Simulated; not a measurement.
Crystal: InBi.

```xyz
4
Lattice="4.9589 0.0000 0.0000 0.0000 4.9589 0.0000 0.0000 0.0000 4.8396" Properties=species:S:1:pos:R:3 pbc="T T T"
Bi    2.4794    0.0000    2.9434
Bi    0.0000    2.4794    1.8962
In    2.4794    2.4794    0.0000
In    0.0000    0.0000    0.0000
```

Base run:

- Program: an electronic-structure code
- Functional: PBEsol
- Potentials or basis: built-in PAW
- Cutoff: 420 eV
- Density cutoff: 1680 eV
- k mesh: 5 × 5 × 5
- Occupations: fermi-dirac, width 0.05 eV
- Spin: spin-orbit coupling, no magnetisation

Its results: band gap on the k mesh none (metal or under the smearing width); pressure 0.0 GPa; largest force 0.048 eV/Å.

Task: The run is repeated on the same cell with these changes: functional from PBEsol to r2SCAN; cutoff from 420 eV to 500 eV; density cutoff from 1680 eV to 2000 eV. What comes out?

Result: Band gap on the k mesh none (metal or under the smearing width); pressure 1.7 GPa; largest force 0.215 eV/Å.

Caveats: the PAW data sets come from PBE, with cores solved anew for the run's functional, which leaves a small shift of forces and pressure.

Not every run made on this cell is shown here.

Wall-clock times with 4 atoms in the input: PBEsol band structure with spin-orbit coupling, 44 s on 2 threads of AMD EPYC 9R45 (Zen 5); r2SCAN band structure with spin-orbit coupling, 3 min on 2 threads of Intel Xeon Platinum 8259CL (Skylake/Cascade Lake). This isn't a like-for-like benchmark. The hosts were shared with other jobs. The program was a development build.
